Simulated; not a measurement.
Runs of the program on MgSe. The structure is cubic, space group Fm-3m (No. 225). Conventional cell: a = 5.451 Å, b = 5.451 Å, c = 5.451 Å, α = 90.00°, β = 90.00°, γ = 90.00°. Se (site symmetry m-3m) has 6 Mg at 2.73 Å as nearest neighbours. Mg (site symmetry m-3m) is surrounded by 6 Se at 2.73 Å.

```tsv
task	level	spin	cell	k mesh	smearing	points for each segment of the path	gap on the mesh (eV)	pressure (GPa)
band structure	LDA	off	as given	8 × 8 × 8	fermi-dirac 0.05 eV	14	(a)	-2.1
band structure	PBE	SOC, no magnetisation	as given	6 × 6 × 6	fermi-dirac 0.05 eV	14	1.68	(b)
band structure	PBE	off	as given	8 × 8 × 8	fermi-dirac 0.05 eV	14	1.82	2.0
single point	PBE	off	as given	8 × 8 × 8	gaussian 0.011 eV	-	1.82	2.0
relaxation of cell and atoms	PBE	off	relaxed	8 × 8 × 8	fermi-dirac 0.05 eV	-	1.77	0.0
```

Alike in all rows: potentials or basis built-in PAW; cutoff (eV) 420.

Question: Fill in the values left out.

Answer: (a) 1.66; (b) 2.1.

Caveats: the PAW data sets come from PBE, with cores solved anew for the run's functional, which leaves a small shift of forces and pressure (some runs); the plane-wave basis is chosen anew once the cell has moved, so the energies of steps on either side of that aren't comparable (some runs).

A k mesh can miss the band edges, and rows without SOC leave out spin-orbit coupling on Se.

Wall time of the runs with 2 atoms in the input: PBE single point, 0.48 s; PBE band structure, 1.2 s; LDA band structure, 1.3 s; PBE cell relaxation, 2.1 s; PBE band structure with spin-orbit coupling, 5.7 s. They ran on 2 threads of Intel Xeon 6975P-C (Granite Rapids). Each time covers all that its run computed. The hosts were shared, so the times are rough. The program was a development build.
